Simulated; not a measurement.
Runs of the program on Si2Ni. Symmetry: Fm-3m, No. 225, cubic system. The conventional cell has a = 5.406 Å, b = 5.406 Å, c = 5.406 Å, α = 90.00°, β = 90.00°, γ = 90.00°. Around Ni (site symmetry m-3m) lie 8 Si at 2.34 Å. Si (site symmetry -43m) is surrounded by 4 Ni at 2.34 Å.

| level | pressure (GPa) | moment (μB) |
| --- | --- | --- |
| PBE | 3.8 | 0.00 |
| PBEsol | (a) | 0.00 |
| r2SCAN | -1.5 | 0.00 |
| LDA | -4.3 | 0.00 |

Alike in all rows: task band structure; potentials or basis all-electron LAPW, scalar-relativistic; spin collinear, ferromagnetic start; cell as given; k mesh 9 × 9 × 9; cutoff (eV) 269; smearing fermi-dirac 0.05 eV; basis error allowed 0.002 eV/atom.

Problem. Estimate the missing entries.

Solution. (a) -0.9.

Caveats: the starting moments weren't kept.

Run times: 4 timed runs behind this (inputs of 3 atoms) needed 11 to 18 s of wall time each, on 4 threads of Intel Xeon Platinum 8488C (Sapphire Rapids). The hosts were shared, and the program was a development build.
